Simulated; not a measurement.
A sublattice moved along a line in ZnSe

Theory: DFT PBE, scalar-relativistic, plane waves, PAW. Cutoff 420 eV, Γ-centred 8×8×8 k-points, Gaussian smearing of 0.05 eV. No spin polarisation. Energies are free energies at this smearing, counted from the undisturbed cell; pressure is positive in compression.

The starting cell (as given, not relaxed at this level; it stands at 2.1 GPa):

```yaml
crystal:
  lattice:
    - [0.00000, 2.83380, 2.83380]
    - [2.83380, 0.00000, 2.83380]
    - [2.83380, 2.83380, 0.00000]
  atoms:
    - { symbol: Zn, position: [0.00000, 0.00000, 0.00000] }
    - { symbol: Se, position: [0.75000, 0.75000, 0.75000] }
```

Every Se atom is moved by x along the Cartesian unit vector (0.000, -0.707, -0.707); the cell and all other atoms stay fixed.

(x (Å), ΔE (meV/cell)): (-0.3000, 268.3), (-0.1500, 64.1), (0.0000, 0.0), (0.0375, 3.9), (0.0750, 15.8), (0.1125, 35.8), (0.1875, 101.0), (0.2250, 147.0), (0.2625, 202.6)

By symmetry 0.3000 repeats -0.3000, -0.2250 repeats 0.2250, 0.1500 repeats -0.1500, -0.0750 repeats 0.0750 in energy, with the opposite slope along the path.

Run times: 9 of the runs behind this (PBE single point; inputs of 2 atoms) took 4.2 to 5 s of wall time each (median 4.9 s), on one thread of Intel Xeon 6975P-C (Granite Rapids) or Intel Xeon Platinum 8259CL (Skylake/Cascade Lake). The hosts were shared with other jobs. The program was a development build.
